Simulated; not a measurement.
Computed with DFT PBE, scalar-relativistic, plane waves, PAW. Settings: cutoff 420 eV, Γ-centred meshes spaced at most about 0.3 Å⁻¹, and about 0.25 Å⁻¹ or finer for metals (2π included), Gaussian smearing. No spin polarisation.

Temperature and zero-point effects are left out.

Two relaxed structures of HgO:

A.

```xyz
2
Lattice="0.0000 2.4609 2.4609 2.4609 0.0000 2.4609 2.4609 2.4609 0.0000" Properties=species:S:1:pos:R:3 pbc="T T T"
Hg    0.0000    0.0000    0.0000
O     2.4609    2.4609    2.4609
```

B.

```xyz
8
Lattice="6.6824 0.0000 0.0000 0.0000 5.9292 0.0000 0.0000 0.0000 3.7766" Properties=species:S:1:pos:R:3 pbc="T T T"
Hg    4.1044    4.4469    2.8133
Hg    5.9193    1.4823    0.9250
Hg    2.5781    1.4823    0.9633
Hg    0.7632    4.4469    2.8516
O     5.7606    4.4469    0.2126
O     4.2630    1.4823    2.1009
O     0.9218    1.4823    3.5640
O     2.4194    4.4469    1.6757
```

Question: Which would you expect to be lower, and how large is the difference?

Answer: B is lower, by 192 meV/atom. A has the rock salt type, space group Fm-3m (No. 225), 14.9 Å³/atom and no gap on its mesh; B has space group Pnma (No. 62), 18.7 Å³/atom and a gap of 1.42 eV. Counting O atoms around Hg (those within 1.25 times the shortest such distance or 1.15 times the sum of covalent radii; the shortest distance is added where it is long for a bond), A has Hg 6 from 2.5 Å and B has Hg 2. In A, Hg has 6 O at 2.46 Å; around O lie 6 Hg at 2.46 Å. In B, around Hg lie 2 O at 2.03 Å; O has 2 Hg at 2.03 Å. Origin: A, reached from a cell as deposited in COD (its symmetry changed), among other starts; B, reached from a Materials Project cell.

Weakly bound directions are ill-defined at this level, which has no dispersion term (Pnma), and this can change margins and order among such cells. Spin–orbit coupling, which can matter for Hg, is left out. Kohn–Sham gaps at this level usually fall short of measured ones. The missing spin–orbit coupling can work the other way here.
